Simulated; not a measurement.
A surface is cut from this relaxed crystal of VP:

```
V P
1.0
     3.13738    0.00000    0.00000
    -1.56869    2.71705    0.00000
     0.00000    0.00000    6.26409
V P
2 2
Cartesian
  0.0000 0.0000 0.0000
  0.0000 0.0000 3.1320
  0.0000 1.8114 1.5660
  1.5687 0.9057 4.6981
```

Miller indices refer to the conventional cell of P6_3/mmc (No. 194), a = 3.137 Å, b = 3.137 Å, c = 6.264 Å, α = 90.00°, β = 90.00°, γ = 120.00°.

The (001) slab of 8 planes, 11.0 Å thick with 15 Å of vacuum as cut; outer planes V (top) and P (bottom).

Level of theory: DFT PBE, scalar-relativistic, plane waves, PAW. Plane waves to 420 eV, a k mesh through Γ of 12×12×1 on the computed 8-atom cell and Gaussian smearing (0.10 eV); no spin polarisation. The cell repeats along c with a dipole correction in the vacuum.

With the atoms at the bulk's places:

| Quantity | Value |
| --- | --- |
| Surface energy (mean of both faces) | 3.26 J/m² |
| Work function | 4.30 eV (top), 5.55 eV (bottom) |
| Dipole of the slab along +c, per cell | 0.06 e·Å |

Q: What changes when all atoms relax within this surface cell and its symmetry?

A: The energy falls by 0.093 J/m² a face, and the largest move is 0.08 Å.

* Surface energy (mean of both faces): 3.16 J/m²
* Work function: 4.23 eV (top), 5.41 eV (bottom)
* Dipole of the slab along +c, per cell: 0.06 e·Å

| plane (bottom to top) | atoms | spacing to next, bulk (Å) | relaxed (Å) | change (%) |
| --- | --- | --- | --- | --- |
| 1 | P | 1.566 | 1.508 | -3.7 |
| 2 | V | 1.566 | 1.609 | +2.8 |
| 3 | P | 1.566 | 1.565 | 0.0 |
| 4 | V | 1.566 | 1.573 | +0.5 |
| 5 | P | 1.566 | 1.552 | -0.9 |
| 6 | V | 1.566 | 1.620 | +3.4 |
| 7 | P | 1.566 | 1.428 | -8.8 |
| 8 | V |  |  |  |

Wall-clock times, where recorded: PBE single point (2 runs, 4 to 8 atoms), 4.1 to 16 s each; PBE cell relaxation (4 atoms), 30 s; PBE relaxation (8 atoms), 70 s. They ran on one thread (processor not recorded). The times give a sense of scale, and aren't a controlled comparison. The program was a development build.
